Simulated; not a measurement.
ZrIn: enthalpy under pressure, worked through

Computed with an electronic-structure code, DFT PBE, scalar-relativistic, plane waves, PAW. (420 eV cutoff, 14×14×10 k-mesh, Gaussian smearing of 0.10 eV, no spin polarisation)

The relaxed crystal:

```xyz
2
Lattice="3.1595 0.0000 0.0000 0.0000 3.1595 0.0000 0.0000 0.0000 4.4483" Properties=species:S:1:pos:R:3 pbc="T T T"
Zr    0.0000    0.0000    0.0000
In    1.5797    1.5797    2.2241
```

Cell and atoms were relaxed at each target pressure within the start's symmetry (P4/mmm), at zero temperature; other phases can be more stable under pressure. H = E + PV with P the target; E is the free energy at the smearing used, whose derivative the pressure is, per atom and counted from zero pressure.

```tsv
P (GPa)	V (Å³/atom)	E − E0 (meV)	H − H0 (meV)
0	22.202	0.0	0.0
3	21.544	6.0	409.4
8	20.642	36.4	1067.1
15	19.640	107.4	1946.1
30	18.081	321.6	3707.1
60	16.109	859.6	6892.3
```

**Question.** Thermodynamics gives dH/dP = V along a relaxed path. Integrate V over P by the trapezoid rule and compare with the computed enthalpies.

**Answer.** With 1 eV/Å³ = 160.22 GPa, each step adds the mean volume times ΔP / 160.22:
```csv
P (GPa),∫V dP (meV),H − H0 (meV),difference (meV)
3,409.6,409.4,0.2
8,1067.8,1067.1,0.7
15,1947.8,1946.1,1.7
30,3713.6,3707.1,6.4
60,6914.5,6892.3,22.2
```

V(P) curves upward, so the trapezoid rule runs high; integrating a smooth curve through the same points puts that excess at about 22.3 meV at 60 GPa, against the 22.2 meV found.

**Question.** At 60 GPa, how much of the enthalpy change is stored energy and how much is the PV term?

**Answer.** E rises by 860 meV/atom and PV is 60 × 16.109 / 160.22 = 6033 meV/atom, so PV makes 88 % of ΔH. So between rival structures at high pressure a small difference in volume can outweigh the difference in energy: 1 % of this volume is worth 60.3 meV/atom at this pressure.

**Question.** What bulk modulus do the lowest pressures give?

**Answer.** From the pressures that the runs reached, -3.01 GPa (22.989 Å³) and 3.00 GPa (21.544 Å³), B = −ΔP/Δln V = 6.01 / 0.0649 = 92 GPa, a mean over that range.

Cost: 7 of the runs behind this (inputs of 2 atoms) took 42 to 79 s of wall time each (median 62 s), on one thread of Arm Neoverse V2 (where recorded). Of these: PBE cell relaxation, 42 s. Some hosts were shared, and the program was a development build.
